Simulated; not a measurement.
A crystal relaxed with r2SCAN has space group R-3m:H (No. 166) and a = 3.623 Å, c = 28.563 Å.

```csv
atom,site,x,y,z
Xx,3b,0.6667,0.3333,0.8333
Xx,6c,0.0000,0.0000,0.9333
Xx,6c,0.0000,0.0000,0.6743
N,3a,0.0000,0.0000,0.0000
Cl,6c,0.3333,0.6667,0.8850
```

The r2SCAN gap is indirect, 2.55 eV (T to L), below the direct gap of 2.68 eV at Γ. The HSE06 gap is indirect, 3.12 eV (Γ–T (0.98 of the way from Γ) to L), below the direct gap of 3.20 eV at Γ. Meshes: r2SCAN 8×8×8, HSE06 6×6×6. r2SCAN's ε∞ is 3.4 along x and y, 3.3 along z.

**Question.** Which element is Xx?
A. K
B. Li
C. Ag
D. Au

**Answer.** B. Xx is Li: Li5NCl2 (R-3m) from a database structure. Li is surrounded by 6 Cl at 2.56 Å; Li is surrounded by 1 N at 1.90 Å and 3 Cl at 2.51 Å; Li is surrounded by 3 N at 2.10 Å and 3 Li at 2.14 Å; N is surrounded by 8 Li at 1.90–2.10 Å; Cl is surrounded by 6 Li at 2.51–2.56 Å.

Spin-unpolarised throughout; all numbers are computed.

Where an edge lies off the special points, it is a point of the mesh or the k point where a search put PBE's edge or least direct gap, reused for the other functionals, whose own edges may lie a little apart.

Cost: 7 timed runs behind this (inputs of 8 atoms) took 2.1 s to 2.2 min of wall time each (median 18 s), on 4 threads of Intel Xeon Platinum 8559C (Emerald Rapids). Of these: PBE band structure, 2.1 s; HSE06 single point, 2.2 min. The times give a sense of scale, and aren't a controlled comparison. The hosts were shared with other jobs. The program was a development build.
